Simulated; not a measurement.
**LiO: the effect of functional**

The system is LiO.

```
O Li
1.0
     2.55493    0.00000    0.00000
     0.00000    2.55493    0.00000
     0.00000    0.00000    2.55493
O Li
1 1
Direct
  0.00000 0.00000 0.00000
  0.50000 0.50000 0.50000
```

The cell comes from a database or a generator and needn't be the stable form of this composition.

The cell isn't the ideal one: volume scaled by 1.02.

Alike in all runs:

- Program: an electronic-structure code
- Task: single point
- Potentials or basis: all-electron LAPW, scalar-relativistic
- Basis error allowed: 0.001 eV/atom
- k mesh: 10 × 10 × 10
- Occupations: fermi-dirac, width 0.05 eV
- Spin: no spin polarisation

```tsv
functional	cutoff	pressure (GPa)
LDA	234 eV (chosen from the basis error)	?
PBEsol	234 eV (chosen from the basis error)	-9.2
r2SCAN	235 eV (chosen from the basis error)	-8.9
```

Question: What does the run with functional LDA give?

Answer: Pressure -13.7 GPa.

Caveats: an odd number of electrons without spin polarisation forces a metal; a magnetic or distorted state may lie lower.

Wall-clock times with 2 atoms in the input: LDA single point, 3.7 s; PBEsol single point, 4.2 s; r2SCAN single point, 5.1 s. They ran on one thread of Arm Neoverse V1. The times give a sense of scale, and aren't a controlled comparison. The hosts were shared with other jobs. The program was a development build.
